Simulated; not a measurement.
## PtGe2: how the energy converges with the cutoff

PtGe2, Pnnm, a = 5.779 Å, b = 6.197 Å, c = 2.914 Å. The structure is a COD entry; whether it is the stable form wasn't checked. The program: PBE, PAW, cutoff varied, Γ-centred 6×6×12 mesh on 6 atoms, Gaussian smearing 0.10 eV; no spin polarisation. Single points at one geometry, the cutoff alone changed; ΔE is the energy at zero smearing over the run at 850 eV (runs within 0.3 meV/atom of it are left out). The runs up to 380 eV lie under the cutoff recommended for these PAW datasets.

```tsv
cutoff (eV)	ΔE (meV/atom)
150	49860.25
200	9097.29
250	1344.16
300	142.64
350	10.18
380	3.18
420	1.82
460	?
```

Question: Assume ΔE falls exponentially with the cutoff, fit y = ln ΔE against x, the cutoff in eV, to the other rows, and predict the missing value.

Answer: y = 10.817, 9.116, 7.204, 4.960, 2.320, 1.157, 0.599. Means x = 292.9, y = 5.1676; Σ(Δx)² = 57943, ΣΔxΔy = -2356; the slope is their ratio. y = 17.07 − 0.04065 x, a factor of ten per 57 eV. At 460 eV this gives ΔE = 0.20 meV/atom. The run gave 0.98, a ratio of 0.20. Between neighbouring rows the decay runs from a factor of ten per 44 eV to one per 165 eV, so one exponential is only a rough guide.

Time and hardware: 12 of the runs behind this (PBE single point; inputs of 6 atoms) took 9.2 to 68 s of wall time each (median 30 s), on one thread of Arm Neoverse V2. Launch command: `dft run input.yaml --threads 1 --pin off --max-ram 2560MiB --backend cpu --events-out ev --progress --plain --runs-dir out`. The hosts were shared, so the times are rough. The program was a development build.
